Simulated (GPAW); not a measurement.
# GaN (F-43m) in GPAW: notebook

One crystal, GaN, is run at these levels: PBEsol+D3(BJ)+ATM, PBEsol+D4, PBE; tasks: relaxation of cell and atoms, single point.

All numbers are computed with GPAW 26.7.0; they aren't measurements. Logs are shortened: lines on timing, memory, paths and dates and some standing lists are left out, and cuts for length are marked. The log counts tension as positive stress, the text compression.

**The experiment to reproduce.**

From a printed reference work, textbook, for a bulk crystal of GaN at 0 K: band gap 3.299 eV (direct).

The runs below are set against these values where they give the same quantity.

## 1. The crystal as given

It takes space group F-43m (No. 216, cubic). Conventional cell: a = 4.507 Å, b = 4.507 Å, c = 4.507 Å, α = 90.00°, β = 90.00°, γ = 90.00°. Around Ga (site symmetry -43m) lie 4 N at 1.95 Å. N (site symmetry -43m) is surrounded by 4 Ga at 1.95 Å.

The cell is a database's computed one.

## 2. Relaxation of cell and atoms, PBEsol+D3(BJ)+ATM

The input, run.py:

```python
from ase import Atoms
from ase.calculators.mixing import SumCalculator
from ase.filters import FrechetCellFilter
from ase.io import write
from ase.optimize import BFGS
from dftd3.ase import DFTD3
from gpaw import GPAW, PW, setup_paths

setup_paths.insert(0, '.')

atoms = Atoms(['Ga', 'N'],
              cell=[[0.0, 2.2535006075, 2.2535006075],
                    [2.2535006075, 0.0, 2.2535006075],
                    [2.2535006075, 2.2535006075, 0.0]],
              scaled_positions=[[0.0, 0.0, 0.0],
                                [0.25, 0.25, 0.25]],
              pbc=True)

calc = GPAW(mode=PW(800),
            xc='PBEsol',
            kpts={'size': (10, 10, 10), 'gamma': True},
            occupations={'name': 'fermi-dirac', 'width': 0.05},
            nbands=11,
            convergence={'density': 1e-05, 'forces': 0.0001},
            maxiter=150,
            txt='gpaw.txt')
atoms.calc = SumCalculator([calc, DFTD3(damping='d3bj', params_tweaks=dict(method='pbesol', atm=True))])
opt = BFGS(FrechetCellFilter(atoms), trajectory='relax.traj', logfile='-')
done = opt.run(fmax=0.02, steps=60)
calc.write('gs.gpw')
write('result.traj', atoms)
print('Converged:', done)
print('Cell:', atoms.cell.cellpar().round(4))
print('Volume:', round(atoms.get_volume(), 4))
print(atoms.get_scaled_positions().round(5))
```

Potentials or basis: PAW data sets generated in the run's folder for this functional, pw.

Started as:

```
gpaw-setup -f PBEsol Ga N
OMP_NUM_THREADS=1 python run.py
```

gpaw.txt:

```text
__  _  _
 | _ |_)|_||  |
 |__||  | ||/\| - 26.7.0

Input parameters:
  mode=PW(ecut=800.0),
  convergence={'density': 1e-05, 'forces': 0.0001},
  kpts=MonkhorstPack(size=(10, 10, 10), gamma=True),
  maxiter=150,
  nbands=11,
  occupations=Occupations(name='fermi-dirac', width=0.05),
  xc=XC(name='PBEsol')

Diagonalizing LCAO Hamiltonian
Converting LCAO to pw mode

           N
       Ga

Atoms  # Å, Bohr magnetons
|   | symbol |        x |        y |        z |    initial magnetic moments |
|---|--------|----------|----------|----------|-----------------------------|
| 0 |     Ga | 0.000000 | 0.000000 | 0.000000 | ( 0.0000,  0.0000,  0.0000) |
| 1 |      N | 1.126750 | 1.126750 | 1.126750 | ( 0.0000,  0.0000,  0.0000) |

Unit cell  # Å
| periodic |        x |        y |        z |  lengths |    angles |
|----------|----------|----------|----------|----------|-----------|
|      yes | 0.000000 | 2.253501 | 2.253501 | 3.186931 | 60.000000 |
|      yes | 2.253501 | 0.000000 | 2.253501 | 3.186931 | 60.000000 |
|      yes | 2.253501 | 2.253501 | 0.000000 | 3.186931 | 60.000000 |

Number of symmetries: 24
Symmetry operations  # r_c * U_cc + t_c -> r_c
|    | kind |            matrix            |
|----|------|------------------------------|
|  0 |  E   |  1, 0, 0,  0, 1, 0,  0, 0, 1 |
|  1 |  σ   |  1, 0, 0,  0, 0, 1,  0, 1, 0 |
|  2 |  σ   |  1, 0,-1,  0, 1,-1,  0, 0,-1 |
|  3 |  C3  |  1, 0,-1,  0, 0,-1,  0, 1,-1 |
|  4 |  C3  |  1,-1, 0,  0,-1, 1,  0,-1, 0 |
|  5 |  σ   |  1,-1, 0,  0,-1, 0,  0,-1, 1 |
|  6 |  σ   |  0, 1, 0,  1, 0, 0,  0, 0, 1 |
|  7 |  C3  |  0, 1, 0,  0, 0, 1,  1, 0, 0 |
|  8 |  C2  |  0, 1,-1,  1, 0,-1,  0, 0,-1 |
|  9 |  S4  |  0, 1,-1,  0, 0,-1,  1, 0,-1 |
| 10 |  C3  |  0, 0, 1,  1, 0, 0,  0, 1, 0 |
| 11 |  σ   |  0, 0, 1,  0, 1, 0,  1, 0, 0 |
| 12 |  S4  |  0, 0,-1,  1, 0,-1,  0, 1,-1 |
| 13 |  C3  |  0, 0,-1,  0, 1,-1,  1, 0,-1 |
[... 195 lines left out ...]
Stress tensor  # eV/Ang^3
|         x |         y |         z |
|-----------|-----------|-----------|
| -0.041809 |  0.000000 | -0.000000 |
|  0.000000 | -0.041809 | -0.000000 |
| -0.000000 | -0.000000 | -0.041809 |

Forces  # eV/Ang
|        x |        y |       z |
|----------|----------|---------|
| -0.00000 | -0.00000 | 0.00000 |  # Ga   0
|  0.00000 |  0.00000 | 0.00000 |  # N    1

Interpolating wave functions to new cell

           N
       Ga

Atoms  # Å, Bohr magnetons
|   | symbol |        x |         y |        z |    initial magnetic moments |
|---|--------|----------|-----------|----------|-----------------------------|
| 0 |     Ga | 0.000000 | -0.000000 | 0.000000 | ( 0.0000,  0.0000,  0.0000) |
| 1 |      N | 1.129078 |  1.129078 | 1.129078 | ( 0.0000,  0.0000,  0.0000) |

Unit cell  # Å
| periodic |        x |        y |        z |  lengths |    angles |
|----------|----------|----------|----------|----------|-----------|
|      yes | 0.000000 | 2.258155 | 2.258155 | 3.193514 | 60.000000 |
|      yes | 2.258155 | 0.000000 | 2.258155 | 3.193514 | 60.000000 |
|      yes | 2.258155 | 2.258155 | 0.000000 | 3.193514 | 60.000000 |

Number of symmetries: 24
Symmetry operations  # r_c * U_cc + t_c -> r_c
|    | kind |            matrix            |
|----|------|------------------------------|
|  0 |  E   |  1, 0, 0,  0, 1, 0,  0, 0, 1 |
|  1 |  σ   |  1, 0, 0,  0, 0, 1,  0, 1, 0 |
|  2 |  σ   |  1, 0,-1,  0, 1,-1,  0, 0,-1 |
|  3 |  C3  |  1, 0,-1,  0, 0,-1,  0, 1,-1 |
|  4 |  C3  |  1,-1, 0,  0,-1, 1,  0,-1, 0 |
|  5 |  σ   |  1,-1, 0,  0,-1, 0,  0,-1, 1 |
|  6 |  σ   |  0, 1, 0,  1, 0, 0,  0, 0, 1 |
|  7 |  C3  |  0, 1, 0,  0, 0, 1,  1, 0, 0 |
|  8 |  C2  |  0, 1,-1,  1, 0,-1,  0, 0,-1 |
|  9 |  S4  |  0, 1,-1,  0, 0,-1,  1, 0,-1 |
| 10 |  C3  |  0, 0, 1,  1, 0, 0,  0, 1, 0 |
| 11 |  σ   |  0, 0, 1,  0, 1, 0,  1, 0, 0 |
| 12 |  S4  |  0, 0,-1,  1, 0,-1,  0, 1,-1 |
| 13 |  C3  |  0, 0,-1,  0, 1,-1,  1, 0,-1 |
[... 194 lines left out ...]
Stress tensor  # eV/Ang^3
|         x |         y |         z |
|-----------|-----------|-----------|
| -0.032986 | -0.000000 | -0.000000 |
| -0.000000 | -0.032986 |  0.000000 |
| -0.000000 |  0.000000 | -0.032986 |

Forces  # eV/Ang
|        x |        y |        z |
|----------|----------|----------|
| -0.00000 | -0.00000 | -0.00000 |  # Ga   0
|  0.00000 |  0.00000 |  0.00000 |  # N    1

Interpolating wave functions to new cell

           N
       Ga

Atoms  # Å, Bohr magnetons
|   | symbol |        x |         y |         z |    initial magnetic moments |
|---|--------|----------|-----------|-----------|-----------------------------|
| 0 |     Ga | 0.000000 | -0.000000 | -0.000000 | ( 0.0000,  0.0000,  0.0000) |
| 1 |      N | 1.133648 |  1.133648 |  1.133648 | ( 0.0000,  0.0000,  0.0000) |

Unit cell  # Å
| periodic |         x |        y |         z |  lengths |    angles |
|----------|-----------|----------|-----------|----------|-----------|
|      yes | -0.000000 | 2.267295 |  2.267295 | 3.206440 | 60.000000 |
|      yes |  2.267295 | 0.000000 |  2.267295 | 3.206440 | 60.000000 |
|      yes |  2.267295 | 2.267295 | -0.000000 | 3.206440 | 60.000000 |

Number of symmetries: 24
Symmetry operations  # r_c * U_cc + t_c -> r_c
|    | kind |            matrix            |
|----|------|------------------------------|
|  0 |  E   |  1, 0, 0,  0, 1, 0,  0, 0, 1 |
|  1 |  σ   |  1, 0, 0,  0, 0, 1,  0, 1, 0 |
|  2 |  σ   |  1, 0,-1,  0, 1,-1,  0, 0,-1 |
|  3 |  C3  |  1, 0,-1,  0, 0,-1,  0, 1,-1 |
|  4 |  C3  |  1,-1, 0,  0,-1, 1,  0,-1, 0 |
|  5 |  σ   |  1,-1, 0,  0,-1, 0,  0,-1, 1 |
|  6 |  σ   |  0, 1, 0,  1, 0, 0,  0, 0, 1 |
|  7 |  C3  |  0, 1, 0,  0, 0, 1,  1, 0, 0 |
|  8 |  C2  |  0, 1,-1,  1, 0,-1,  0, 0,-1 |
|  9 |  S4  |  0, 1,-1,  0, 0,-1,  1, 0,-1 |
| 10 |  C3  |  0, 0, 1,  1, 0, 0,  0, 1, 0 |
| 11 |  σ   |  0, 0, 1,  0, 1, 0,  1, 0, 0 |
| 12 |  S4  |  0, 0,-1,  1, 0,-1,  0, 1,-1 |
| 13 |  C3  |  0, 0,-1,  0, 1,-1,  1, 0,-1 |
[... 194 lines left out ...]
Stress tensor  # eV/Ang^3
|         x |         y |         z |
|-----------|-----------|-----------|
| -0.016430 | -0.000000 |  0.000000 |
| -0.000000 | -0.016430 |  0.000000 |
|  0.000000 |  0.000000 | -0.016430 |

Forces  # eV/Ang
|       x |       y |        z |
|---------|---------|----------|
| 0.00000 | 0.00000 | -0.00000 |  # Ga   0
| 0.00000 | 0.00000 | -0.00000 |  # N    1

# Writing to gs.gpw (mode='')
```

stdout:

```text
Step          Energy          fmax
BFGS:    0      -13.424280        0.288873
BFGS:    1      -13.427810        0.191202
BFGS:    2      -13.431323        0.004715
Converged: True
Cell: [ 3.2064  3.2064  3.2064 60.     60.     60.    ]
Volume: 23.3106
[[0.   0.   0.  ]
 [0.25 0.25 0.25]]
```

Wall time 43 s (1 thread of Arm Neoverse V1, shared host); peak memory 0.19 GiB.

Results:

* Free energy: -13.4313 eV
* Relaxed volume: 11.66 Å³/atom
* Relaxed cell: a = 3.206 Å, b = 3.206 Å, c = 3.206 Å, α = 60.00°, β = 60.00°, γ = 60.00°
* Space group after relaxing (to 0.05 Å): F-43m (No. 216)
* Energy gained by relaxing: 3.5 meV/atom
* Ionic steps: 3
* Pressure after relaxing: 0.1 GPa
* Band gap on the k mesh: 1.67 eV, direct
* Dispersion energy per atom: -0.200 eV

Step by step:
```csv
step,energy change (eV),largest force (eV/Å),pressure (GPa),volume (Å³)
1,0.0000,0.0000,4.04,22.89
2,-0.0035,0.0000,2.66,23.03
3,-0.0070,0.0000,0.06,23.31
```

Final structure:
```yaml
crystal:
  lattice:
    - [0.00000, 2.26730, 2.26730]
    - [2.26730, 0.00000, 2.26730]
    - [2.26730, 2.26730, 0.00000]
  atoms:
    - { symbol: Ga, position: [0.00000, 0.00000, 0.00000] }
    - { symbol: N, position: [0.25000, 0.25000, 0.25000] }
```

Caveat: the data sets keep Ga 3d, Li 1s and Be 1s frozen, and some such compounds lay over 1.5 % in volume off other programs; the real-space grid changes only in steps as the cell moves.

(Part 1 of 2 ends here.)
